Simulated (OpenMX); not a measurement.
# AlNi3 (Pm-3m) in OpenMX: reference runs

How does AlNi3 come out in PBE? The cell is run as given and disturbed.

All numbers are computed with OpenMX 3.8.5; they aren't measurements. Logs are shortened: lines on timing, memory, paths and dates and some standing lists are left out, and cuts for length are marked.

## 1. The crystal as given

Symmetry: Pm-3m, No. 221, cubic system. Conventional cell: a = 3.523 Å, b = 3.523 Å, c = 3.523 Å, α = 90.00°, β = 90.00°, γ = 90.00°. Ni (site symmetry 4/mmm) is surrounded by 8 Ni at 2.49 Å and 4 Al at 2.49 Å. Around Al (site symmetry m-3m) lie 12 Ni at 2.49 Å.

The cell is a database's computed one.

## 2. Single point, PBE, collinear spin, ferromagnetic start

AlNi3.dat

```
System.CurrrentDirectory             ./
System.Name                          AlNi3
DATA.PATH                            ./DFT_DATA13
level.of.stdout                      1
level.of.fileout                     0
Species.Number                       2
<Definition.of.Atomic.Species
  Ni  Ni6.0H-s3p2d2          Ni_PBE13H
  Al  Al7.0-s2p2d1           Al_PBE13
Definition.of.Atomic.Species>

Atoms.Number                         4
Atoms.SpeciesAndCoordinates.Unit     FRAC
<Atoms.SpeciesAndCoordinates
    1  Ni    0.5000000000    0.5000000000    0.0000000000   9.500  8.500
    2  Ni    0.5000000000    0.0000000000    0.5000000000   9.500  8.500
    3  Ni    0.0000000000    0.5000000000    0.5000000000   9.500  8.500
    4  Al    0.0000000000    0.0000000000    0.0000000000   1.500  1.500
Atoms.SpeciesAndCoordinates>

Atoms.UnitVectors.Unit               Ang
<Atoms.UnitVectors
     3.5230547267    0.0000000000    0.0000000000
     0.0000000000    3.5230547267    0.0000000000
     0.0000000000    0.0000000000    3.5230547267
Atoms.UnitVectors>

scf.XcType                           GGA-PBE
scf.SpinPolarization                 on
scf.ElectronicTemperature            580.226
scf.energycutoff                     500.0
scf.maxIter                          160
scf.EigenvalueSolver                 band
scf.Kgrid                            9 9 9
scf.Mixing.Type                      rmm-diisk
scf.Init.Mixing.Weight               0.01
scf.Min.Mixing.Weight                0.001
scf.Max.Mixing.Weight                0.2
scf.Mixing.History                   40
scf.Mixing.StartPulay                15
scf.criterion                        1.0e-8
scf.stress.tensor                    on
MD.Type                              nomd
```

Potentials or basis: OpenMX 2013 PBE set, Ni6.0H-s3p2d2, Al7.0-s2p2d1, grid cutoff 500 Ry.

On the command line:

```bash
openmx AlNi3.dat -nt 1 > AlNi3.std
```

AlNi3.out:

```text
Required cutoff energy (Ryd) for 3D-grids = 500.0000
      Used cutoff energy (Ryd) for 3D-grids = 513.0336, 513.0336, 513.0336
  Num. of grids of a-, b-, and c-axes = 48, 48, 48

  Num.Grid1.    48
  Num.Grid2.    48
  Num.Grid3.    48

  Cell_Volume =    295.090124656065 (Bohr^3)
  GridVol     =      0.002668277314 (Bohr^3)
  Cell vectors (bohr) of the grid cell (gtv)
    gtv_a =  0.138700168255,  0.000000000000,  0.000000000000
    gtv_b =  0.000000000000,  0.138700168255,  0.000000000000
    gtv_c =  0.000000000000,  0.000000000000,  0.138700168255
    |gtv_a| =  0.138700168255
    |gtv_b| =  0.138700168255
    |gtv_c| =  0.138700168255

***********************************************************

***********************************************************
                  SCF history at MD= 1
***********************************************************

   SCF=   1  NormRD=  1.000000000000  Uele= -83.313425074057
   SCF=   2  NormRD=  6.472119526042  Uele= -83.233969046401
   SCF=   3  NormRD=  6.460566764622  Uele= -83.226819253408
   SCF=   4  NormRD=  4.556095442583  Uele= -81.811597288158
   SCF=   5  NormRD=  3.705997515744  Uele= -81.575603274735
   SCF=   6  NormRD=  3.050979424051  Uele= -81.538317531394
   SCF=   7  NormRD=  2.522663138340  Uele= -81.529721364732
   SCF=   8  NormRD=  2.102434707146  Uele= -81.525591110022
   SCF=   9  NormRD=  1.768007629069  Uele= -81.521389098002
   SCF=  10  NormRD=  1.498243042609  Uele= -81.516448827972
[... 12 lines left out ...]
   SCF=  23  NormRD=  0.001155392820  Uele= -81.465419860512
   SCF=  24  NormRD=  0.000464806274  Uele= -81.465268544157
   SCF=  25  NormRD=  0.000260942248  Uele= -81.465242750215
   SCF=  26  NormRD=  0.000144705354  Uele= -81.465259712586
   SCF=  27  NormRD=  0.000042657962  Uele= -81.465254990913
   SCF=  28  NormRD=  0.000008622163  Uele= -81.465256851436
   SCF=  29  NormRD=  0.000002005546  Uele= -81.465256969624
   SCF=  30  NormRD=  0.000000632730  Uele= -81.465256958426
   SCF=  31  NormRD=  0.000000121008  Uele= -81.465257002015
   SCF=  32  NormRD=  0.000000048640  Uele= -81.465257000887

***********************************************************
        Total energy (Hartree) at MD = 1
***********************************************************

  Uele.        -81.465257000887

  Ukin.        253.937538017345
  UH0.       -4987.476600552507
  UH1.           0.012069395276
  Una.        -216.111095267777
  Unl.         -53.670863638527
  Uxc0.        -29.245313864321
  Uxc1.        -28.622850093629
  Ucore.      4555.585307646878
  Uhub.          0.000000000000
  Ucs.           0.000000000000
  Uzs.           0.000000000000
  Uzo.           0.000000000000
  Uef.           0.000000000000
  UvdW           0.000000000000
  Utot.       -505.591808357261

  Note:
[... 19 lines left out ...]
  (see also PRB 72, 045121(2005) for the energy contributions)

  Chemical potential (Hartree)      -0.243721419313

***********************************************************
           Eigenvalues (Hartree) of SCF KS-eq.
***********************************************************

   Chemical Potential (Hatree) =  -0.24372141931350
   Number of States            =  57.00000000000004
   Eigenvalues
              Up-spin           Down-spin

   kloop=0
   k1=  -0.44444 k2=  -0.44445 k3=  -0.44444

    1   -4.02846546280918  -4.01906701418091
    2   -4.02834935844583  -4.01895060464138
    3   -4.02834932757021  -4.01895055607495
    4   -2.57679205203687  -2.56788722817067
    5   -2.57672090158437  -2.56788720611428
    6   -2.57672090000341  -2.56786097074257
[... 28 lines left out ...]
   35   -0.05220505668671  -0.04721532356768
   36    0.41377622564974   0.41254178624520
   [... 34 higher levels ...]

   kloop=1
   k1=  -0.44444 k2=  -0.44445 k3=  -0.33333

    1   -4.02844926441683  -4.01905086283418
    2   -4.02817319195932  -4.01877442444978
    3   -4.02812228723828  -4.01872319077830
    4   -2.57711124638971  -2.56827282063639
    5   -2.57698201244589  -2.56787165215745
    6   -2.57670342965740  -2.56786628889038
[... 28 lines left out ...]
   35    0.01684623889028   0.02076303599401
   36    0.33745154561649   0.33635446347145
   [... 34 higher levels ...]

   [... 362 further k-points ...]

   kloop=364
   k1=   0.00000 k2=  -0.00000 k3=   0.00000

    1   -4.03043183401525  -4.02103695644736
    2   -4.02838205682979  -4.01898115780257
    3   -4.02838202583825  -4.01898110931112
    4   -2.57694593813165  -2.56762726297727
    5   -2.57694591247146  -2.56762723276799
    6   -2.57694590417999  -2.56762722755516
[... 28 lines left out ...]
   35    0.30195233858822   0.30170476791683
   36    0.30195234068358   0.30170477242776
   [... 34 higher levels ...]

***********************************************************
                   Mulliken populations
***********************************************************

  Total spin moment (muB)   0.594991001

                    Up spin      Down spin     Sum           Diff
      1   Ni      9.181079352  8.962403288  18.143482640   0.218676064
      2   Ni      9.181079263  8.962403353  18.143482616   0.218675911
      3   Ni      9.181079820  8.962403162  18.143482982   0.218676658
      4   Al      1.254257065  1.315294697   2.569551762  -0.061037632

 Sum of MulP: up   =    28.79750 down          =    28.20250
              total=    57.00000 ideal(neutral)=    57.00000

  Decomposed Mulliken populations

    1   Ni          Up spin      Down spin     Sum           Diff
            multiple
  s           0    1.000168709  0.999944478   2.000113187   0.000224231
   sum over m      1.000168709  0.999944478   2.000113187   0.000224231
  s           1    0.469065730  0.471080235   0.940145965  -0.002014506
   sum over m      0.469065730  0.471080235   0.940145965  -0.002014506
  s           2    0.008703703  0.009746485   0.018450188  -0.001042783
   sum over m      0.008703703  0.009746485   0.018450188  -0.001042783
   sum over m+mul  1.477938141  1.480771199   2.958709340  -0.002833058
  px          0    0.998891839  0.998945678   1.997837516  -0.000053839
  py          0    0.998891838  0.998945677   1.997837516  -0.000053839
  pz          0    0.999047171  0.999110791   1.998157962  -0.000063620
   sum over m      2.996830848  2.997002146   5.993832994  -0.000171298
  px          1    0.047784391  0.048390312   0.096174703  -0.000605921
  py          1    0.047784534  0.048390454   0.096174988  -0.000605920
  pz          1    0.051970386  0.053733968   0.105704353  -0.001763582
   sum over m      0.147539311  0.150514734   0.298054045  -0.002975424
   sum over m+mul  3.144370159  3.147516880   6.291887039  -0.003146722
  d3z^2-r^2   0    0.942167327  0.937846451   1.880013778   0.004320876
  dx^2-y^2    0    0.908983351  0.873051926   1.782035277   0.035931426
  dxy         0    0.915033724  0.908376417   1.823410141   0.006657307
  dxz         0    0.896661086  0.805484517   1.702145604   0.091176569
  dyz         0    0.896660571  0.805484540   1.702145111   0.091176031
   sum over m      4.559506060  4.330243851   8.889749911   0.229262208
  d3z^2-r^2   1   -0.000940024 -0.000658987  -0.001599011  -0.000281037
  dx^2-y^2    1   -0.000844261 -0.000093741  -0.000938003  -0.000750520
  dxy         1    0.000063251  0.000058295   0.000121546   0.000004956
  dxz         1    0.000493012  0.002282899   0.002775911  -0.001789888
  dyz         1    0.000493015  0.002282892   0.002775907  -0.001789876
   sum over m     -0.000735008  0.003871358   0.003136350  -0.004606366
   sum over m+mul  4.558771052  4.334115209   8.892886261   0.224655843

    2   Ni          Up spin      Down spin     Sum           Diff
            multiple
  s           0    1.000168709  0.999944478   2.000113187   0.000224231
   sum over m      1.000168709  0.999944478   2.000113187   0.000224231
  s           1    0.469065714  0.471080221   0.940145935  -0.002014508
   sum over m      0.469065714  0.471080221   0.940145935  -0.002014508
  s           2    0.008703702  0.009746484   0.018450185  -0.001042782
   sum over m      0.008703702  0.009746484   0.018450185  -0.001042782
   sum over m+mul  1.477938124  1.480771183   2.958709307  -0.002833059
  px          0    0.998891838  0.998945676   1.997837514  -0.000053839
  py          0    0.999047170  0.999110790   1.998157960  -0.000063620
  pz          0    0.998891838  0.998945677   1.997837515  -0.000053839
   sum over m      2.996830846  2.997002143   5.993832989  -0.000171298
  px          1    0.047784391  0.048390313   0.096174704  -0.000605922
  py          1    0.051970385  0.053733970   0.105704355  -0.001763585
  pz          1    0.047784525  0.048390442   0.096174967  -0.000605917
   sum over m      0.147539301  0.150514725   0.298054026  -0.002975423
   sum over m+mul  3.144370147  3.147516868   6.291887015  -0.003146721
  d3z^2-r^2   0    0.917279435  0.889250655   1.806530089   0.028028780
  dx^2-y^2    0    0.933871195  0.921647700   1.855518895   0.012223496
  dxy         0    0.896661063  0.805484629   1.702145692   0.091176435
  dxz         0    0.915033739  0.908376440   1.823410179   0.006657298
  dyz         0    0.896660568  0.805484522   1.702145089   0.091176046
   sum over m      4.559505999  4.330243945   8.889749944   0.229262054
[... 23 lines left out ...]
  pz          1    0.047784491  0.048390407   0.096174898  -0.000605917
   sum over m      0.147539272  0.150514690   0.298053962  -0.002975418
   sum over m+mul  3.144370122  3.147516838   6.291886960  -0.003146716
  d3z^2-r^2   0    0.917279586  0.889250715   1.806530300   0.028028871
  dx^2-y^2    0    0.933871401  0.921647829   1.855519230   0.012223572
  dxy         0    0.896660929  0.805484487   1.702145416   0.091176442
  dxz         0    0.896660946  0.805484374   1.702145320   0.091176572
  dyz         0    0.915033478  0.908376140   1.823409618   0.006657337
   sum over m      4.559506339  4.330243545   8.889749884   0.229262794
  d3z^2-r^2   1   -0.000868208 -0.000235057  -0.001103265  -0.000633150
  dx^2-y^2    1   -0.000916084 -0.000517675  -0.001433759  -0.000398408
  dxy         1    0.000493012  0.002282896   0.002775908  -0.001789884
  dxz         1    0.000493012  0.002282899   0.002775911  -0.001789886
  dyz         1    0.000063253  0.000058297   0.000121550   0.000004956
   sum over m     -0.000735014  0.003871359   0.003136345  -0.004606373
   sum over m+mul  4.558771325  4.334114905   8.892886230   0.224656420

    4   Al          Up spin      Down spin     Sum           Diff
            multiple
  s           0    0.455297614  0.457480422   0.912778035  -0.002182808
   sum over m      0.455297614  0.457480422   0.912778035  -0.002182808
  s           1   -0.003511111 -0.002514843  -0.006025953  -0.000996268
   sum over m     -0.003511111 -0.002514843  -0.006025953  -0.000996268
   sum over m+mul  0.451786503  0.454965579   0.906752082  -0.003179076
  px          0    0.214381031  0.228134618   0.442515649  -0.013753588
  py          0    0.214381006  0.228134620   0.442515626  -0.013753614
  pz          0    0.214381033  0.228134624   0.442515656  -0.013753591
   sum over m      0.643143069  0.684403862   1.327546931  -0.041260793
  px          1   -0.010757342 -0.010989786  -0.021747128   0.000232444
  py          1   -0.010757414 -0.010989854  -0.021747268   0.000232440
  pz          1   -0.010757402 -0.010989843  -0.021747245   0.000232441
   sum over m     -0.032272158 -0.032969482  -0.065241641   0.000697324
   sum over m+mul  0.610870911  0.651434380   1.262305290  -0.040563469
  d3z^2-r^2   0    0.041023931  0.043823491   0.084847423  -0.002799560
  dx^2-y^2    0    0.041023979  0.043823542   0.084847520  -0.002799563
  dxy         0    0.036517228  0.040415881   0.076933109  -0.003898654
  dxz         0    0.036517229  0.040415883   0.076933112  -0.003898654
  dyz         0    0.036517285  0.040415941   0.076933226  -0.003898656
   sum over m      0.191599652  0.208894738   0.400494390  -0.017295087
   sum over m+mul  0.191599652  0.208894738   0.400494390  -0.017295087

***********************************************************
       xyz-coordinates (Ang) and forces (Hartree/Bohr)
***********************************************************

<coordinates.forces
  4
    1    Ni     1.76153   1.76153   0.00000   0.000000000035 -0.000000000000 -0.000000000000
    2    Ni     1.76153   0.00000   1.76153   0.000000000035 -0.000000000000  0.000000000000
    3    Ni     0.00000   1.76153   1.76153   0.000000000119  0.000000000000 -0.000000000000
    4    Al     0.00000   0.00000   0.00000  -0.000000000192  0.000000000000 -0.000000000000
coordinates.forces>

***********************************************************
       Fractional coordinates of the final structure
***********************************************************

     1     Ni     0.50000000000000   0.50000000000000   0.00000000000000
     2     Ni     0.50000000000000   0.00000000000000   0.50000000000000
     3     Ni     0.00000000000000   0.50000000000000   0.50000000000000
     4     Al     0.00000000000000   0.00000000000000   0.00000000000000
```

It took 10 min on 1 thread of Arm Neoverse V2, shared host; peak memory 1.4 GiB.

What came out:

- Free energy: -13757.8839 eV
- Pressure: 12.2 GPa
- Band gap on the k mesh: none (metal or under the smearing width)
- Net moment: 0.59 μB per cell
- Site moments: Ni +0.22; Al -0.06 μB
- Mulliken charges: Ni -0.14; Al +0.43 e

Caveat: Mulliken charges move with the basis; the basis of atomic orbitals isn't converged, which shifts pressures, moduli and gaps.

## 3. Single point, PBE, collinear spin, ferromagnetic start (atoms moved at random, drawn with an rms of 0.05 Å)

Edit AlNi3.dat of step 2 so:

```diff
@@ -14,6 +14,6 @@
 <Atoms.SpeciesAndCoordinates
-    1  Ni    0.5000000000    0.5000000000    0.0000000000   9.500  8.500
-    2  Ni    0.5000000000    0.0000000000    0.5000000000   9.500  8.500
-    3  Ni    0.0000000000    0.5000000000    0.5000000000   9.500  8.500
-    4  Al    0.0000000000    0.0000000000    0.0000000000   1.500  1.500
+    1  Ni    0.5026850000    0.4964100000    0.0135770000   9.500  8.500
+    2  Ni    0.5005900000    0.0062450000    0.4979510000   9.500  8.500
+    3  Ni   -0.0162060000    0.4975420000    0.5045350000   9.500  8.500
+    4  Al   -0.0001420000   -0.0006570000   -0.0019820000   1.500  1.500
 Atoms.SpeciesAndCoordinates>
```

Potentials or basis: OpenMX 2013 PBE set, Ni6.0H-s3p2d2, Al7.0-s2p2d1, grid cutoff 500 Ry.

On the command line:

```bash
openmx AlNi3.dat -nt 1 > AlNi3.std
```

Run time: 11 min. Hardware: 1 thread of Arm Neoverse V2, shared host; peak memory 1.5 GiB.

The run converged. Its results:

| Item | Value |
| --- | --- |
| Free energy | -13757.8420 eV |
| Pressure | 12.7 GPa |
| Largest force | 0.736 eV/Å |
| Band gap on the k mesh | none (metal or under the smearing width) |
| Net moment | 0.60 μB per cell |
| Site moments | Ni +0.22; Al -0.06 μB |
| Mulliken charges | Ni -0.14; Al +0.43 e |

Forces on the atoms (eV/Å):
```
Ni  -0.484  0.266 -0.453
Ni  -0.405 -0.386  0.317
Ni   0.693  0.233  0.088
Al   0.172 -0.149  0.043
```

Levels at points of the mesh, in eV from the Fermi level:
Spin up:
```tsv
k point	band 25	band 26	band 27	band 28	band 29	band 30	band 31	band 32	band 33	band 34
(0.00, 0.00, 0.00)	-0.22	-0.10	-0.10	-0.09	0.75	0.77	0.79	6.88	6.89	8.64
```
Spin down:
| k point | band 24 | band 25 | band 26 | band 27 | band 28 | band 29 | band 30 | band 31 | band 32 | band 33 |
| --- | --- | --- | --- | --- | --- | --- | --- | --- | --- | --- |
| (0.00, 0.00, 0.00) | -0.41 | 0.01 | 0.25 | 0.26 | 0.26 | 0.73 | 0.76 | 0.77 | 6.96 | 6.97 |

Caveat: Mulliken charges move with the basis; the basis of atomic orbitals isn't converged, which shifts pressures, moduli and gaps.
